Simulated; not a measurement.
Ga: largest V_zz and pressure against volume scale

Periodic Kohn-Sham DFT of a crystal at fixed atoms, scaled to volume_scale times the given cell; pressure positive in compression, energy less spherical unpolarised free atoms, largest_vzz the field gradient of largest size among the nuclei. The results are calculated, by an electronic-structure code.

The cell before it is scaled or strained (space group Cmcm, No. 63):
```
CELL_PARAMETERS angstrom
1.45000 -4.06500 0.00000
1.45000 4.06500 0.00000
0.00000 0.00000 3.17000
ATOMIC_POSITIONS crystal
Ga 0.86700 0.13300 0.25000
Ga 0.13300 0.86700 0.75000
```

Settings of every row: method all-electron PAW; functional PBE; relativity scalar; k mesh 12x12x10; filling fermi-dirac; smearing width 0.08 eV; nucleus gaussian.

Atom start moment: 0 on all atoms.

Limits: no gap: field gradients move with the k mesh.

| row | volume scale | V (Å³/atom) | largest V_zz (1e21 V/m^2) | pressure (GPa) |
| --- | --- | --- | --- | --- |
| 1 | 0.94 | 17.564 | -2.957 | 5.595 |
| 2 | 0.95 | 17.751 | -2.94 | 4.836 |
| 3 | 0.96 | 17.937 | -2.922 | 4.122 |
| 4 | 0.98 | 18.311 | -2.883 | 2.814 |
| 5 | 0.99 | 18.498 | -2.863 | 2.215 |
| 6 | 1 | 18.685 | -2.842 | 1.653 |
| 7 | 1.01 | 18.872 | -2.821 | 1.12 |
| 8 | 1.02 | 19.058 | -2.799 | 0.619 |
| 9 | 1.04 | 19.432 | -2.753 | -0.3 |
| 10 | 1.05 | 19.619 | ? | ? |
| 11 | 1.06 | 19.806 | -2.705 | -1.116 |

Question: what largest V_zz and pressure should row 10 give?

Worked fit of largest V_zz. Take t = volume scale − 1. The shown rows have t = -0.06, -0.05, -0.04, -0.02, -0.01, 0, 0.01, 0.02, 0.04, 0.06. Least squares give largest V_zz = −2.8423 + 2.104 × t + 3.09 × t² 1e21 V/m^2; a straight line predicts inner rows, each left out in turn, worse (root mean square 0.0035 against 0.00029 1e21 V/m^2). All shown rows lie on it to the printed digit. The withheld row has t = 0.05, so the fit gives −2.8423 + 2.104 × (0.05) + 3.09 × (0.05)² = -2.729 1e21 V/m^2.

The calculation gave -2.73 1e21 V/m^2. The fit lies 0.001 1e21 V/m^2 (0.4 % of the column's range) above it, one unit of the last digit.

Worked fit of pressure. Take u = (V_r/V)^(2/3) − 1 with V_r = 18.591 Å³ an atom, which is twice the finite (Eulerian) strain; such expansions in the strain, on which the Birch-Murnaghan equation of state is built, carry the rest volume and the bulk modulus. The shown rows have u = 0.03861, 0.0313, 0.02416, 0.01017, 0.00335, -0.00336, -0.00995, -0.0164, -0.02906, -0.04133. Least squares give pressure = 1.9305 + 84.168 × u + 265.78 × u² + 319 × u³ GPa; a parabola predicts inner rows, each left out in turn, worse (root mean square 0.0045 against 0.0018 GPa). The rows lie off it by 0.000, 0.001, -0.002, 0.000, 0.000, 0.002, 0.001, -0.001, -0.001, 0.001. The pressure vanishes at u = -0.0248, or V = 19.31 Å³ an atom, and there the bulk modulus at fixed shape and fractions is B = −V dP/dV = (2/3)(1 + u) dP/du = 46.5 GPa. Letting shape and atoms relax would as a rule lower it, by much in layered, chain or molecular crystals. The withheld row has u = -0.03524, so the fit gives 1.9305 + 84.168 × (-0.03524) + 265.78 × (-0.03524)² + 319 × (-0.03524)³ = -0.719 GPa.

The calculation gave -0.72 GPa. The fit lies 0.001 GPa (0.015 % of the column's range) above it, one unit of the last digit.

Time and hardware: 11 timed runs behind this (inputs of 2 atoms) took 36 to 58 s of wall time each (median 37 s), on one thread of Intel Xeon Platinum 8488C (Sapphire Rapids). Launch command: `dft run input.yaml --threads 1 --pin off --max-ram 3072MiB --backend cpu --events-out ev --progress --plain --runs-dir out`. The hosts were shared with other jobs. The program was a development build.
